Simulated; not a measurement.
Eu:

```xyz
1
Lattice="-2.3030 2.3030 2.3030 2.3030 -2.3030 2.3030 2.3030 2.3030 -2.3030" Properties=species:S:1:pos:R:3 pbc="T T T"
Eu    0.0000    0.0000    0.0000
```

Base run:

```yaml
Program: an electronic-structure code
Functional: LDA
Potentials_or_basis: all-electron LAPW, scalar-relativistic
Cutoff: 158 eV
Density_cutoff: 631 eV
Basis_error_allowed: 0.001 eV/atom
k_mesh: 8 × 8 × 8
Occupations: fermi-dirac, width 0.05 eV
Spin: collinear spin, ferromagnetic start
Starting_moments: "[7.0] μB"
```

Its results: pressure -3.5 GPa; net moment 7.29 μB per cell; site moments Eu +7.15 μB.

**Question.** After a change of settings the same cell gave: pressure -1.5 GPa; net moment 7.36 μB per cell; site moments Eu +7.19 μB. Which change was it?
A. functional from LDA to PBE
B. functional from LDA to PBEsol
C. functional from LDA to PBEsol; potentials or basis from all-electron LAPW, scalar-relativistic to all-electron LAPW, non-relativistic
D. functional from LDA to r2SCAN

**Answer.** A.

PBE binds less tightly than LDA, so the same cell stands under more pressure.

Caveats: an open f shell can end in a state above the lowest.

Not every run made on this cell is shown here.

Timing: 12 timed runs behind this took 3 to 12 s of wall time each (median 5.3 s), on 2 threads of various AMD EPYC, Arm Neoverse and Intel Xeon processors. Of these: LDA band structure, 3 s; r2SCAN band structure, 8.5 s. Each time covers all that its run computed. The hosts were shared, so the times are rough. The program was a development build.
